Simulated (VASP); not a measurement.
A run of VASP 6.6.1 is set up as follows.

The input run.py:

```python
from ase.calculators.vasp import Vasp
from ase.io import read

atoms = read('Zr.xyz')
calc = Vasp(
    directory='calc',
    xc='r2scan',
    pp='PBE',
    setups='gw',
    prec='Accurate',
    encut=550,
    ediff=1e-06,
    ismear=1,
    sigma=0.1,
    lreal=False,
    lasph=True,
    nelm=60,
    algo='Normal',
    isif=2,
    lwave=False,
    lcharg=False,
    lmaxmix=4,
    ldautype=2,
    ldauprint=1,
    lmixtau=True,
    ivdw=12,
    vdw_s6=1.0,
    vdw_s8=0.78981345,
    vdw_a1=0.49484001,
    vdw_a2=5.73083694,
    ibrion=2,
    nsw=60,
    ediffg=-0.01,
    ldau_luj={'Zr': {'L': 2, 'U': 4.5, 'J': 0}},
    kpts=[10, 10, 10],
    gamma=True,
)
atoms.calc = calc

print('energy (eV):', atoms.get_potential_energy())
print('free energy (eV):', atoms.get_potential_energy(force_consistent=True))
print('forces (eV/A):')
print(atoms.get_forces())
print('stress (eV/A^3, Voigt):', atoms.get_stress())
print('Fermi level (eV):', calc.get_fermi_level())
print('cell (A, degrees):', atoms.cell.cellpar())
print('volume (A^3):', atoms.get_volume())
print('scaled positions:')
print(atoms.get_scaled_positions())
```

File Zr.xyz:

```xyz
1
Lattice="-1.7603857755 1.7603857755 1.7603857755 1.7603857755 -1.7603857755 1.7603857755 1.7603857755 1.7603857755 -1.7603857755" Properties=species:S:1:pos:R:3 pbc="T T T"
Zr     0.0000000000      0.0000000000      0.0000000000
```

Potentials or basis: VASP PAW PBE potentials, release 64 (Zr_sv_GW).

The run is started by

```console
$ python run.py
```

(1) What does it give for the dispersion energy per atom?

(2) Estimate the band gap on the k mesh.

Answers

(1) -0.268 eV.

(2) none (metal or under the smearing width).

Caveat: the relaxation stopped at its first step, so nothing moved; the PAW data sets were made with another functional, which shifts forces and pressure a little; U without spin polarisation on a metal has little footing; the U is typed as a test and isn't derived for this compound.

Run time: the r2SCAN+D3(BJ)+U relaxation behind this took 55 s (wall time) on one MPI rank of Intel Xeon Platinum 8488C (Sapphire Rapids). The host was shared with other jobs, which can slow a run.
